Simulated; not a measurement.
The system is AlAs.

```
As Al
1.0
     0.00000    2.83040    2.83040
     2.83040    0.00000    2.83040
     2.83040    2.83040    0.00000
As Al
1 1
Direct
  0.75000 0.75000 0.75000
  0.00000 0.00000 0.00000
```

Base run:

```yaml
Program: an electronic-structure code
Functional: LDA
Potentials_or_basis: all-electron LAPW, scalar-relativistic
Cutoff: 258 eV (chosen from the basis error)
Basis_error_allowed: 0.001 eV/atom
k_mesh: 8 × 8 × 8
Occupations: fermi-dirac, width 0.05 eV
Spin: no spin polarisation
```

Its results: band gap on the k mesh 1.35 eV, indirect (least direct gap 1.84 eV); pressure -1.2 GPa.

Q: The run is repeated on the same cell with these changes: functional from LDA to revPBE. What comes out?

A: Band gap on the k mesh 1.50 eV, indirect (least direct gap 2.16 eV); pressure 3.8 GPa.

revPBE binds less tightly than LDA, so the same cell stands under more pressure.

Time and hardware: of two timed runs behind this (inputs of 2 atoms), the shorter took 6.4 s of wall time and the longer 7.8 s, on one thread of Intel Xeon Platinum 8488C (Sapphire Rapids) or Intel Xeon Platinum 8559C (Emerald Rapids). The hosts were shared, and the program was a development build.
